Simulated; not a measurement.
Fe2Si (space group P-3m1) relaxed with several functionals (plane waves to 420 eV, scalar-relativistic PAW, no spin-orbit coupling, symmetry kept). The database cell has 12.05 Å³/atom; its temperature or method isn't stated, so the comparison with it is no error of the functional. Collinear spin.

```
functional conventional cell V (Å³/atom) against the database cell (%) gap on mesh (eV) largest moment (μB)
       PBE  a = 3.926 Å, b = 3.926 Å, c = 4.834 Å, α = 90.00°, β = 90.00°, γ = 120.00°        10.76                          -10.7              0.00                 2.56
       LDA  a = 3.847 Å, b = 3.847 Å, c = 4.730 Å, α = 90.00°, β = 90.00°, γ = 120.00°        10.10                          -16.1              0.00                 2.38
PBE+D3(BJ) a = 3.890 Å, b = 3.890 Å, c = 4.786 Å, α = 90.00°, β = 90.00°, γ = 120.00°        10.45                          -13.3              0.00                 2.53
```

Only parallel moments were tried here.

Timing: 3 of the runs behind this (inputs of 6 atoms) took 2 to 3.8 min of wall time each, on one thread of Intel Xeon 6975P-C (Granite Rapids). The hosts were shared, so the times are rough. The program was a development build.
